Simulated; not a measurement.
Wanted: the native input for a run.

| Quantity | Value |
| --- | --- |
| Task | relaxation of cell and atoms |
| Functional | PBE |
| Dispersion | D4 |
| Potentials or basis | built-in PAW |
| Cutoff | 420 eV (not typed: the program's choice for these potentials) |
| k mesh | 9 × 9 × 3 |
| Occupations | fermi-dirac, width 0.05 eV |
| Spin | no spin polarisation |

The system is TaS2.

```
Ta S
1.0
     3.33852    0.00000    0.00000
    -1.66926    2.89124    0.00000
     0.00000    0.00000   12.55107
Ta S
2 4
Direct
  0.00000 0.00000 0.75000
  0.00000 0.00000 0.25000
  0.33333 0.66667 0.37347
  0.66667 0.33333 0.87347
  0.66667 0.33333 0.62653
  0.33333 0.66667 0.12653
```

The cell is a database's computed one.

These files were run (other wordings do the same):

input.yaml

```yaml
crystal:
  lattice:
    - [3.3385202152, 0.0, 0.0]
    - [-1.6692601076, 2.8912433174, 0.0]
    - [0.0, 0.0, 12.55107349]
  atoms:
    - { symbol: Ta, position: [0.0, 0.0, 0.75] }
    - { symbol: Ta, position: [0.0, 0.0, 0.25] }
    - { symbol: S, position: [0.3333333333, 0.6666666667, 0.37346722] }
    - { symbol: S, position: [0.6666666667, 0.3333333333, 0.87346722] }
    - { symbol: S, position: [0.6666666667, 0.3333333333, 0.62653278] }
    - { symbol: S, position: [0.3333333333, 0.6666666667, 0.12653278] }
hamiltonian:
  xc: pbe
  pseudopotentials: { kind: paw }
  dispersion: d4
kpoints:
  mp_grid: { grid: [9, 9, 3] }
scf:
  occupations: { method: fermi_dirac, width: 0.05 }
output:
  forces: true
  stress: true
relax:
  f_tol: 0.01
  max_steps: 40
  cell: { stress_tol: 0.05 }
```

Potentials or basis: built-in PAW.

Run with:

```bash
$ dft run input.yaml --threads 2 --pin off --max-ram 5632MiB --backend cpu --events-out ev --progress --plain --runs-dir out
```

It gave:

| Item | Value |
| --- | --- |
| Relaxed volume | 18.96 Å³/atom |
| Relaxed cell | a = 3.312 Å, b = 3.312 Å, c = 11.981 Å, α = 90.00°, β = 90.00°, γ = 120.00° |
| Space group after relaxing (to 0.05 Å) | P6_3/mmc (No. 194) |
| Energy gained by relaxing | 7.8 meV/atom |
| Ionic steps | 6 |
| Pressure after relaxing | 0.0 GPa |

Caveat: the plane-wave basis is chosen anew once the cell has moved, so the energies of steps on either side of that aren't comparable.

Wall time 55 s on 2 threads of Intel(R) Xeon(R) Processor @ 2.50GHz (Skylake/Cascade Lake), on a shared host, peak memory 0.46 GiB.
